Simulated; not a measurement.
# In2Se3: the cost of one run

Code: an electronic-structure code. PAW datasets, plane waves. The values are computed, spin-unpolarised, and not measurements.

## (1) The system as given

The unstrained cell was relaxed with r2SCAN+rVV10; in each strained cell the atoms were relaxed again with r2SCAN+rVV10. Names of k-points are those of the unstrained zone, where strain can split equivalent points. First state: no strain.

It is trigonal, P-3m1 (No. 164); conventional cell a = 3.958 Å, c = 9.538 Å, 25.88 Å³ an atom. Near In stand 6 Se at 2.64–2.95 Å; near Se stand 6 In at 2.95 Å; near Se stand 3 In at 2.64 Å.

The structure in full:

```cif
data_structure
_symmetry_space_group_name_H-M 'P-3m1'
_symmetry_Int_Tables_number 164
_cell_length_a 3.9579
_cell_length_b 3.9579
_cell_length_c 9.5383
_cell_angle_alpha 90.000
_cell_angle_beta 90.000
_cell_angle_gamma 120.000
_cell_volume 129.40
loop_
_atom_site_label
_atom_site_type_symbol
_atom_site_symmetry_multiplicity
_atom_site_Wyckoff_symbol
_atom_site_fract_x
_atom_site_fract_y
_atom_site_fract_z
_atom_site_occupancy
In1 In 2 d 0.66667 0.33333 0.80520 1
Se1 Se 1 a 0.00000 0.00000 0.00000 1
Se2 Se 2 d 0.66667 0.33333 0.33398 1
```

## (2) No strain: PBE

File input.yaml:

```yaml
crystal:
  lattice:
    - [3.9578356317, 0.0008596462, -0.0031158946]
    - [1.9780640441, 3.4281810442, -0.0062370757]
    - [0.0089807321, 0.0153751362, 9.5383021459]
  atoms:
    - { symbol: In, position: [0.3333369849, 0.3334247201, 0.805196803] }
    - { symbol: In, position: [0.6666630151, 0.6665752799, 0.194803197] }
    - { symbol: Se, position: [0.0, 0.0, 0.0] }
    - { symbol: Se, position: [0.3333246397, 0.3331269819, 0.3339781199] }
    - { symbol: Se, position: [0.6666753603, 0.6668730181, 0.6660218801] }
kpoints:
  mp_grid: { grid: [12, 12, 4] }
  band_path:
    path:
      - [0.0, 0.0, 0.0]
      - [-0.5, 0.0, 0.0]
      - [0.0, 0.0, -0.5]
      - [0.0, -0.5, 0.0]
      - [-0.5, -0.5, -0.5]
      - [0.0, -0.5, -0.5]
      - [-0.5, -0.5, 0.0]
      - [-0.5, 0.0, -0.5]
      - [0.276042, 0.140625, 0.005208]
    npoints: 1
hamiltonian:
  xc: pbe
scf:
  occupations: { method: fermi_dirac, width: 0.02 }
  n_extra_bands: 5
output:
  forces: true
  stress: true
  eigenvalues: true
```

Run with:

```bash
$ dft run input.yaml --threads 4 --pin off --max-ram 4608MiB --backend cpu --events-out ev --progress --plain --runs-dir out
```

What time and memory should one allow on 4 threads of Arm Neoverse V1, shared host?

About 29 s, with a peak of 1.2 GiB.
